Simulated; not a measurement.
## SrN2: single point, PBE0-type hybrid with an exact-exchange fraction of 0.35 (computed with an electronic-structure code, plane waves, PAW)

Launched as:

```bash
dft run input.yaml --threads 4 --pin off --max-ram 8192MiB --backend cpu --events-out ev --progress --plain --runs-dir out
```

The input:

```yaml
crystal:
  lattice:
    - [-1.9086155431, 1.9086155431, 3.1325308455]
    - [1.9086155431, -1.9086155431, 3.1325308455]
    - [1.9086155431, 1.9086155431, -3.1325308455]
  atoms:
    - { symbol: Sr, position: [0.0, 0.0, 0.0] }
    - { symbol: "N", position: [0.4002836228, 0.4002836228, 0.0] }
    - { symbol: "N", position: [0.5997163772, 0.5997163772, 0.0] }
basis:
  ecutwfc: 420
  ecutrho_ratio: 4
kpoints:
  mp_grid: { grid: [6, 6, 6] }
hamiltonian:
  xc: { exchange: pbe, correlation: pbe, exx: { coeff: 0.35 } }
scf:
  occupations: { method: gaussian, width: 0.05 }
  n_extra_bands: 10
output:
  forces: true
  stress: true
  eigenvalues: true
  populations: true
  dos: { projected: true, de: 0.02 }
```

**Question.** What does this run give?

**Answer.** gap on the mesh zero (metallic on this mesh); pressure -4.0 GPa; diagonal stress -0.9, -0.9, -10.0 GPa.

Output (shortened):

```
scf.n_extra_bands = 10 over 10 filled bands (N_el = 20.0): the run solves 20 bands
Engine: dft, aarch64-unknown-linux-gnu
Crystal: 3 atoms, lattice volume = 45.645 Å³
Basis set: ecut = 420 eV, 895 PW (Γ), exchange–correlation on 60×60×60 points (8 copies of the dense FFT grid, shifted against one another)
Bands: 20, of which v1, the nominal top of the filled ones, is band 10 counted from 1 (9 counted from 0)
Symmetry: 16 space group operations
Space group: I4/mmm (ITA 139), of the structure as read, at distance tolerance 3.6e-5 Å
k-points: 30 of 216
Initial wavefunctions: pseudopotential atomic-orbital guess
[…]
hybrid outer 5: dexx = +7.270e-11 eV, tail = 1.08e-11 eV, Δε = 1.08e-5 eV (about 2.26e-6 eV left of the loop's levels), ΔF = 9.93e-5 eV/Å (tail 4.52e-5)
hybrid SCF converged: 5 outer / 26 inner (+7 warm-up), last move |dexx| = 7.27e-11 eV, tail = 1.08e-11 eV
Stability not checked: this state was not tested for a lower state beside it, because the functional holds exact exchange (a hybrid, or Hartree-Fock), whose exchange loop this test does not read (fock_operator; see scf.lower_state_search)
Free energy (F): -4315.933921 eV
Frozen-core exchange: fock
Harris-Foulkes:  -4315.933921 eV  (|F-HF|=9.09e-13)
Internal energy: -4315.932877 eV  (E = F + TS)
E sigma→0 (E₀):  -4315.933399 eV
Entropy (-TS):   -0.001045 eV (-0.348 meV/atom)
Fermi energy:    9.816778 eV
--- Forces (eV/Å), atoms counted from 1 ---
  atom   1  Sr    -0.00000000     0.00000000     0.00000000
  atom   2  N      0.00000000     0.00000000     1.93817701
  atom   3  N      0.00000000     0.00000000    -1.93817701
--- Stress (GPa, compression-positive) ---
       -0.904818       0.000000       0.000000
        0.000000      -0.904818       0.000000
       -0.000000       0.000000     -10.043237
  P = ⅓ Tr σ = -3.9510 GPa (-39.510 kbar)
--- Löwdin populations: 3 sites ---
  site symbol       q [e]
     0     Sr      8.2744
     1      N      5.6349
     2      N      5.6349
  spilling = 0.022791 (of n_electrons = 20.000000)
```

Time: 16 s on 4 threads of Arm Neoverse V2, on a shared host, peak memory 1.1 GiB.

Caveats: exact exchange suits metals badly: it thins the states at the Fermi level; filled bands differ between k-points; stress loosely converged; the atoms feel forces of over 1 eV/Å; the mesh of this hybrid run is coarse for a metal; the run has a pressure over 8 GPa or diagonal stresses over 5 GPa apart.
